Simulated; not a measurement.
Input and command of a calculation (plane waves; scalar-relativistic PAW potentials unless the input names others):

```yaml
crystal:
  lattice:
    - [0.0, 2.5013526, 2.7227526]
    - [2.5013526, 0.0, 2.7227526]
    - [2.5013526, 2.5013526, 0.0]
  atoms:
    - { symbol: Ag, position: [0.0, 0.0, 0.0] }
    - { symbol: F, position: [0.5, 0.5, 0.5] }
basis:
  ecutwfc: "30 meV"
kpoints:
  mp_grid: { grid: [12, 12, 12] }
hamiltonian:
  xc: pbe
scf:
  occupations: { method: gaussian, width: 0.1 }
  max_iter: 60
output:
  forces: true
  eigenvalues: true
  stress: true
```

```bash
dft run input.yaml --threads 1 --pin off --max-ram 1331MiB --backend cpu --events-out ev --progress --plain --runs-dir out
```

**Question.** What is wrong with this input?

**Answer.** The program refuses it, because of a cutoff in the wrong unit (basis.ecutwfc: 420 → "30 meV"). With the sound run's settings it is accepted.

Abridged log:
```
Error: inconsistent input (basis.ecutwfc, kpoints): the smallest per-k basis holds n_pw = 0 plane waves (k-point 1, counted from 0 among those solved) but the deck needs at least 14 band(s) per channel, and no run solves more bands than the smallest per-k basis has plane waves; raise basis.ecutwfc until the smallest per-k basis, which caps the automatic band count, holds at least 14 plane waves
```